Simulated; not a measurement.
# Na2H6PtO6: field gradients at two levels of theory

Cell: a Materials Project structure (computed, not necessarily an observed phase), atoms as given.

Space group P-3 (No. 147); a = 5.9177, c = 4.6162 Å, γ = 120.00°.

```
site  Wyckoff  site symmetry       x       y       z
  Na       2d            3..  0.6667  0.3333  0.9541
   H       6g              1  0.1850  0.3246  0.5933
  Pt       1a           -3..  0.0000  0.0000  0.0000
   O       6g              1  0.2793  0.2947  0.7518
```

One atom of each set is listed.

First run. The numbers come from a DFT calculation (PBE, plane waves and PAW, scalar-relativistic, 420 eV cutoff, Γ-centred 5×5×5 k-points, Fermi–Dirac smearing 0.02 eV).

```csv
site,V_zz (10²¹ V/m²),η
Na,0.72,0.00
H,3.43,0.08
Pt,1.08,0.00
O,-12.73,0.73
```

Second run. The same atoms and settings, except that the functional is r2SCAN and the cutoff is 500 eV.

Task: Given the first result, estimate the second.

Result: 

```
site    V_zz     η  change of V_zz
  Na    0.72  0.00            0.00
   H    3.35  0.09           -0.08
  Pt    1.24  0.00           +0.16
   O  -13.12  0.72           -0.39
```

The largest change of V_zz is on O, from -12.73 to -13.12. In per cent, |V_zz| changes by 0 on Na, -2 on H, +15 on Pt, +3 on O (all sites that start above 0.5).

Spin–orbit coupling is left out, which by the program's warning shifts gradients at and beside heavy atoms such as Pt by some per cent, and by up to a factor of two.
For the second run: At this cell the principal stresses reach 5 GPa in size with r2SCAN, which can matter for small gradients. The largest force is 0.6 eV/Å, so the atoms aren't at the calculated equilibrium and relaxing them would move these values. With these PAW files V_zz is typically within 2 to 3 % of all-electron values, but misses above 10 % occur on Pt.

Time and hardware: of two timed runs behind this (inputs of 15 atoms), the shorter took 12 s of wall time and the longer 23 s, on one thread of Intel Xeon Platinum 8488C (Sapphire Rapids). Launch command: `dft run input.yaml --threads 1 --pin off --max-ram 2560MiB --backend cpu --events-out ev --progress --plain --runs-dir out`. The hosts were shared with other jobs. The program was a development build.
